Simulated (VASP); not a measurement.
# BP (F-43m) in VASP: a series of runs

The runs below take BP through single point, with r2SCAN.

All numbers are computed with VASP 6.6.1; they aren't measurements. Logs are shortened: lines on timing, memory, paths and dates and some standing lists are left out, and cuts for length are marked.

## (1) The crystal as given

Symmetry: F-43m, No. 216, cubic system. The conventional cell has a = 4.538 Å, b = 4.538 Å, c = 4.538 Å, α = 90.00°, β = 90.00°, γ = 90.00°. Around P (site symmetry -43m) lie 4 B at 1.97 Å. B (site symmetry -43m) is surrounded by 4 P at 1.97 Å.

## (2) Single point, r2SCAN

INCAR reads:

```
SYSTEM = BP
PREC = Low
ENCUT = 460
EDIFF = 1E-7
ISMEAR = 0
SIGMA = 0.05
LREAL = .FALSE.
LASPH = .TRUE.
NELM = 100
ALGO = Normal
ISIF = 2
LWAVE = .FALSE.
LCHARG = .FALSE.
METAGGA = R2SCAN
LMIXTAU = .TRUE.
ADDGRID = .FALSE.
```

KPOINTS reads:

```
regular mesh
0
G
  5 5 5
  0 0 0
```

POSCAR reads:

```
BP
1.0
    0.0000000000      2.2690000000      2.2690000000
    2.2690000000      0.0000000000      2.2690000000
    2.2690000000      2.2690000000      0.0000000000
P B
1 1
Direct
    0.7505190000      0.7644060000      0.7695830000
   -0.0083380000     -0.0190460000     -0.0237920000
```

Potentials or basis: VASP PAW PBE potentials, release 64 (P, B).

On the command line:

```bash
> cat potpaw_PBE.64/P/POTCAR potpaw_PBE.64/B/POTCAR > POTCAR
> mpirun -np 1 vasp_std > vasp.out
```

OUTCAR:

```text
SYSTEM = BP
   PREC = Low
   ENCUT = 460
   EDIFF = 1E-7
   ISMEAR = 0
   LREAL = .FALSE.
   LASPH = .TRUE.
   NELM = 100
   ISIF = 2
   METAGGA = R2SCAN

 Found     63 irreducible k-points:

 Following reciprocal coordinates:
            Coordinates               Weight
  0.000000  0.000000  0.000000      1.000000
  0.200000  0.000000  0.000000      2.000000
  0.000000  0.200000  0.000000      2.000000
  0.000000  0.000000  0.200000      2.000000
  0.200000  0.200000  0.200000      2.000000
  0.400000  0.000000  0.000000      2.000000
   k-points           NKPTS =     63   k-points in BZ     NKDIM =     63   number of bands    NBANDS=      8
   number of dos      NEDOS =    301   number of ions     NIONS =      2
   total plane-waves  NPLWV =   5832
   dimension x,y,z NGX =    18 NGY =   18 NGZ =   18
   dimension x,y,z NGXF=    18 NGYF=   18 NGZF=   18
   ions per type =               1   1
   NGX,Y,Z   is equivalent  to a cutoff of   9.33,  9.33,  9.33 a.u.
   NGXF,Y,Z  is equivalent  to a cutoff of   9.33,  9.33,  9.33 a.u.
 SYSTEM =  BP
   PREC   = low       normal or accurate (medium, high low for compatibility)
   ISTART =      0    job   : 0-new  1-cont  2-samecut
   ICHARG =      2    charge: 1-file 2-atom 10-const
   ISPIN  =      1    spin polarized calculation?
   LNONCOLLINEAR =      F non collinear calculations
   LSORBIT =      F    spin-orbit coupling
   LASPH  =      T    aspherical Exc in radial PAW
   ENCUT  =  460.0 eV  33.81 Ry    5.81 a.u.   5.61  5.61  5.61*2*pi/ulx,y,z
   NELM   =    100;   NELMIN=  2; NELMDL= -5     # of ELM steps
   EDIFF  = 0.1E-06   stopping-criterion for ELM
   LREAL  =      F    real-space projection
   EDIFFG = 0.1E-05   stopping-criterion for IOM
   NSW    =      0    number of steps for IOM
   IBRION =     -1    ionic relax: 0-MD 1-quasi-New 2-CG
   NFREE  =      0    steps in history (QN), initial steepest desc. (CG)
   ISIF   =      2    stress and relaxation
   ISYM   =      2    0-nonsym 1-usesym 2-fastsym
   POTIM  = 0.5000    time-step for ionic-motion
   TEBEG  =    0.0;   TEEND  =   0.0 temperature during run
   PSTRESS=    0.0 pullay stress
   NELECT =       8.0000    total number of electrons
   NUPDOWN=      -1.0000    fix difference up-down
   EMIN   =  10.00;   EMAX   =-10.00  energy-range for DOS
   EFERMI =   0.00;   METHOD = LEGACY
   ISMEAR =     0;   SIGMA  =   0.05  broadening in eV -4-tet -1-fermi 0-gaus
   EFERMI_NEDOS =   21; number of points for ismear=-14 and -15
   IALGO  =     38    algorithm
   IMIX   =      4    mixing-type and parameters
     AMIX     =   0.40;   BMIX     =  1.00
     AMIX_MAG =   1.60;   BMIX_MAG =  1.00
  volume/ion in A,a.u.               =      11.68        78.83
  Fermi-wavevector in a.u.,A,eV,Ry     =   1.145320  2.164342 17.847562  1.311759
  Thomas-Fermi vector in A             =   2.282009
   LORBIT       =      0    0 simple, 1 ext, 2 COOP (PROOUT), +10 PAW based schemes
   METAGGA = R2SCAN    functional components
   LHFCALC =     F    Hartree Fock is set to
   AEXX    =    0.0000 exact exchange contribution
   IVDW    =     0    specifies the selected vdW correction
   LEPSILON=     F    determine dielectric tensor
   LRPA    =     F    only Hartree local field effects (RPA)
 non-spin polarized calculation
 Gauss-broadening in eV      SIGMA  =   0.05
  energy-cutoff  :      460.00
  volume of cell :       23.36
 maximum number of plane-waves:       531
   NGX = 11   NGY = 11   NGZ = 11

 number of electron       8.0000002 magnetization

 Free energy of the ion-electron system (eV)
  ---------------------------------------------------
  ext. energy  EPLUGINS =         0.00000000
  ---------------------------------------------------
  free energy    TOTEN  =       -16.60954589 eV

  energy without entropy =      -16.60872559  energy(sigma->0) =      -16.60913574

 E-fermi :   8.4165     XC(G=0): -11.5018

 val. band max:        8.1974665471   @ k =   0.0000   0.0000   0.0000
 cond. band min:       8.4394181148   @ k =   0.0000   0.4000   0.4000
 fundamental gap:      0.2419515677
 Fermi energy:         8.4165443558

 k-point     1 :       0.0000    0.0000    0.0000
  band No.  band energies     occupation
      1      -8.9403      2.00000
      2       5.3669      2.00000
      3       8.1975      2.00000
      4       8.8571      0.00000
      5       9.9399      0.00000
      6      10.2699      0.00000
      7      12.5213      0.00000
      8      15.1835      0.00000

 k-point     2 :       0.2000    0.0000    0.0000
  band No.  band energies     occupation
      1      -8.2014      2.00000
      2       3.2910      2.00000
      3       5.5875      2.00000
      4       7.6235      2.00000
      5      10.9856      0.00000
      6      11.2068      0.00000
      7      13.7695      0.00000
      8      16.9478      0.00000

 k-point     3 :       0.0000    0.2000    0.0000
  band No.  band energies     occupation
      1      -8.2059      2.00000
      2       3.5488      2.00000
      3       5.3657      2.00000
      4       7.4803      2.00000
      5      10.8664      0.00000
      6      11.3916      0.00000
      7      13.6284      0.00000
      8      16.9496      0.00000

 k-point     4 :       0.0000    0.0000    0.2000
  band No.  band energies     occupation
      1      -8.2077      2.00000
      2       3.6406      2.00000
      3       5.3365      2.00000
      4       7.3584      2.00000
      5      10.9274      0.00000
      6      11.3753      0.00000
      7      13.5599      0.00000
      8      16.9554      0.00000

 k-point     5 :       0.2000    0.2000    0.2000
  band No.  band energies     occupation
      1      -8.1819      2.00000
      2       2.5312      2.00000
      3       6.7077      2.00000
      4       7.1375      2.00000
      5      12.0582      0.00000
      6      12.2229      0.00000
      7      12.6396      0.00000
      8      16.7633      0.00000

 k-point     6 :       0.4000    0.0000    0.0000
  band No.  band energies     occupation
      1      -6.2414      2.00000
      2      -1.0201      2.00000
      3       4.5945      2.00000
      4       6.8270      2.00000
      5      10.7894      0.00000
      6      11.1957      0.00000
      7      14.0266      0.00000
      8      18.0901      0.00000

 [... further k-points ...]

------------------------ aborting loop because EDIFF is reached ----------------------------------------

  FORCE on cell =-STRESS in cart. coord.  units (eV):
  Direction    XX          YY          ZZ          XY          YZ          ZX
  --------------------------------------------------------------------------------------
  -------------------------------------------------------------------------------------
  Total        0.6912973      0.9389524      1.0057560      1.4150400      1.7670187      1.4674447
  in kB       47.4069410     64.3903340     68.9715076     97.0388866    121.1764550    100.6326355
  external PRESSURE =      60.2562609 kB  Pullay stress =       0.0000000 kB

 VOLUME and BASIS-vectors are now :
 -----------------------------------------------------------------------------
  energy-cutoff  :      460.00
  volume of cell :       23.36
      direct lattice vectors                 reciprocal lattice vectors
     0.000000000  2.269000000  2.269000000    -0.220361393  0.220361393  0.220361393
     2.269000000  0.000000000  2.269000000     0.220361393 -0.220361393  0.220361393
     2.269000000  2.269000000  0.000000000     0.220361393  0.220361393 -0.220361393

 POSITION                                       TOTAL-FORCE (eV/Angst)
 -----------------------------------------------------------------------------------
      3.48062      3.44911      3.43736        -4.001217     -3.390921     -3.234151
      4.44080      4.46510      4.47587         4.001217      3.390921      3.234151
 -----------------------------------------------------------------------------------
    total drift:                               -0.023430     -0.011436     -0.014142

  FREE ENERGIE OF THE ION-ELECTRON SYSTEM (eV)
  ---------------------------------------------------
  free  energy   TOTEN  =       -16.6095458859 eV

  energy  without entropy=      -16.6087255862  energy(sigma->0) =      -16.60913574
```

Wall time 15 s (1 thread of Intel Xeon 6975P-C (Granite Rapids), shared host); peak memory 0.11 GiB.

These settings aren't checked as converged: the numbers below hold their error.

Results:

```yaml
Free_energy: -16.6095 eV
Pressure: 6.0 GPa
Largest_force: 6.162 eV/Å
Band_gap_on_the_k_mesh: none (metal or under the smearing width)
```

Caveat: the k mesh is coarse (spacing up to 0.48 Å⁻¹), so the values aren't converged; the PAW data sets were made with another functional, which shifts forces and pressure a little.

## (3) Single point, r2SCAN

Edit INCAR of step 2 so:

```diff
@@ -1,3 +1,3 @@
 SYSTEM = BP
-PREC = Low
+PREC = Normal
 ENCUT = 460
```

KPOINTS is that of step 2.

POSCAR reads:

```
BP
1.0
    0.0000000000      2.2690000000      2.2690000000
    2.2690000000      0.0000000000      2.2690000000
    2.2690000000      2.2690000000      0.0000000000
P B
1 1
Direct
    0.7500000000      0.7500000000      0.7500000000
    0.0000000000      0.0000000000      0.0000000000
```

Potentials or basis: VASP PAW PBE potentials, release 64 (P, B).

On the command line:

```bash
> cat potpaw_PBE.64/P/POTCAR potpaw_PBE.64/B/POTCAR > POTCAR
> mpirun -np 1 vasp_std > vasp.out
```

OUTCAR:

```text
SYSTEM = BP
   PREC = Normal
   ENCUT = 460
   EDIFF = 1E-7
   ISMEAR = 0
   LREAL = .FALSE.
   LASPH = .TRUE.
   NELM = 100
   ISIF = 2
   METAGGA = R2SCAN

 Found     10 irreducible k-points:

 Following reciprocal coordinates:
            Coordinates               Weight
  0.000000  0.000000  0.000000      1.000000
  0.200000  0.000000  0.000000      8.000000
  0.400000  0.000000  0.000000      8.000000
  0.200000  0.200000  0.000000      6.000000
  0.400000  0.200000  0.000000     24.000000
 -0.400000  0.200000  0.000000     24.000000
   k-points           NKPTS =     10   k-points in BZ     NKDIM =     10   number of bands    NBANDS=      8
   number of dos      NEDOS =    301   number of ions     NIONS =      2
   total plane-waves  NPLWV =   5832
   dimension x,y,z NGX =    18 NGY =   18 NGZ =   18
   dimension x,y,z NGXF=    36 NGYF=   36 NGZF=   36
   ions per type =               1   1
   NGX,Y,Z   is equivalent  to a cutoff of   9.33,  9.33,  9.33 a.u.
   NGXF,Y,Z  is equivalent  to a cutoff of  18.65, 18.65, 18.65 a.u.
 SYSTEM =  BP
   PREC   = normal    normal or accurate (medium, high low for compatibility)
   ISTART =      0    job   : 0-new  1-cont  2-samecut
   ICHARG =      2    charge: 1-file 2-atom 10-const
   ISPIN  =      1    spin polarized calculation?
   LNONCOLLINEAR =      F non collinear calculations
   LSORBIT =      F    spin-orbit coupling
[... 62 lines left out ...]
      2       7.4033      2.00000
      3       7.4033      2.00000
      4       7.4033      2.00000
      5      11.0387      0.00000
      6      11.0387      0.00000
      7      11.0387      0.00000
      8      15.4155      0.00000
[... 45 lines left out ...]
 k-point     6 :      -0.4000    0.2000    0.0000
  band No.  band energies     occupation
      1      -4.8702      2.00000
      2      -1.4408      2.00000
      3       2.6276      2.00000
      4       4.7691      2.00000
      5      11.0346      0.00000
      6      14.4848      0.00000
      7      14.8925      0.00000
      8      18.3259      0.00000

 [... further k-points ...]

------------------------ aborting loop because EDIFF is reached ----------------------------------------

  FORCE on cell =-STRESS in cart. coord.  units (eV):
  Direction    XX          YY          ZZ          XY          YZ          ZX
  --------------------------------------------------------------------------------------
  -------------------------------------------------------------------------------------
  Total       -0.0391847     -0.0391847     -0.0391847     -0.0000000     -0.0000000     -0.0000000
  in kB       -2.6871612     -2.6871612     -2.6871612     -0.0000000     -0.0000000     -0.0000000
  external PRESSURE =      -2.6871612 kB  Pullay stress =       0.0000000 kB

 VOLUME and BASIS-vectors are now :
 -----------------------------------------------------------------------------
  energy-cutoff  :      460.00
  volume of cell :       23.36
      direct lattice vectors                 reciprocal lattice vectors
     0.000000000  2.269000000  2.269000000    -0.220361393  0.220361393  0.220361393
     2.269000000  0.000000000  2.269000000     0.220361393 -0.220361393  0.220361393
     2.269000000  2.269000000  0.000000000     0.220361393  0.220361393 -0.220361393

 POSITION                                       TOTAL-FORCE (eV/Angst)
 -----------------------------------------------------------------------------------
      3.40350      3.40350      3.40350         0.000000      0.000000      0.000000
      0.00000      0.00000      0.00000        -0.000000     -0.000000     -0.000000
 -----------------------------------------------------------------------------------
    total drift:                               -0.000001     -0.000001     -0.000001

  FREE ENERGIE OF THE ION-ELECTRON SYSTEM (eV)
  ---------------------------------------------------
  free  energy   TOTEN  =       -17.2577315714 eV

  energy  without entropy=      -17.2577315714  energy(sigma->0) =      -17.25773157
```

OSZICAR:

```text
N       E                     dE             d eps       ncg     rms          rms(c)
DAV:   1     0.140238699024E+01    0.14024E+01   -0.39902E+03   160   0.829E+02
DAV:   2    -0.189407595644E+02   -0.20343E+02   -0.19862E+02   272   0.109E+02
DAV:   3    -0.191293786539E+02   -0.18862E+00   -0.18862E+00   200   0.133E+01
[... 13 lines left out ...]
DAV:  17    -0.172577303863E+02    0.12917E-05   -0.14802E-07   184   0.452E-03    0.233E-03
DAV:  18    -0.172577321789E+02   -0.17926E-05   -0.24271E-07   160   0.453E-03    0.170E-03
DAV:  19    -0.172577313221E+02    0.85684E-06   -0.75253E-08    80   0.264E-03    0.172E-03
DAV:  20    -0.172577316132E+02   -0.29116E-06   -0.37820E-09    80   0.683E-04    0.554E-04
DAV:  21    -0.172577315714E+02    0.41830E-07   -0.81421E-10    80   0.321E-04
   1 F= -.17257732E+02 E0= -.17257732E+02  d E =-.796350E-11
```

It took 5.8 s on 1 thread of Intel Xeon 6975P-C (Granite Rapids), shared host; peak memory 0.11 GiB.

The run converged, but some of its settings lie outside the range that counts as converged, so its numbers aren't taken as properties of the crystal.

What came out:

- Free energy: -17.2577 eV
- Pressure: -0.3 GPa
- Band gap on the k mesh: 1.44 eV, indirect (least direct gap 3.64 eV)

Caveat: the k mesh is coarse (spacing up to 0.48 Å⁻¹), so the values aren't converged; the PAW data sets were made with another functional, which shifts forces and pressure a little; an odd mesh through Γ misses points on the zone boundary, where band edges often lie.

## (4) Single point, r2SCAN

INCAR is that of step 3.

KPOINTS is that of step 3.

POSCAR reads:

```
BP
1.0
    0.0000000000      2.2690000000      2.2690000000
    2.2690000000      0.0000000000      2.2690000000
    2.2690000000      2.2690000000      0.0000000000
P B
1 1
Direct
    0.7505190000      0.7644060000      0.7695830000
   -0.0083380000     -0.0190460000     -0.0237920000
```

On the command line:

```bash
> cat potpaw_PBE.64/P/POTCAR potpaw_PBE.64/B/POTCAR > POTCAR
> mpirun -np 1 vasp_std > vasp.out
```

Wall time 15 s (1 thread of Intel Xeon 6975P-C (Granite Rapids), shared host); peak memory 0.11 GiB.

These settings aren't checked as converged: the numbers below hold their error.

What came out:

```yaml
Free_energy: -16.6097 eV
Pressure: 6.0 GPa
Largest_force: 6.149 eV/Å
Band_gap_on_the_k_mesh: none (metal or under the smearing width)
```

Caveat: the k mesh is coarse (spacing up to 0.48 Å⁻¹), so the values aren't converged; the PAW data sets were made with another functional, which shifts forces and pressure a little.

## (5) The reference run

An earlier run on the cell as given: functional PBEsol; potentials or basis VASP PAW PBE potentials, release 64 (P, B); cutoff 520 eV; k mesh 10 × 10 × 10; occupations fermi-dirac, width 0.05 eV; no spin polarisation.

- Pressure: -1.9 GPa
- Band gap on the k mesh: 1.13 eV, indirect (least direct gap 3.36 eV)
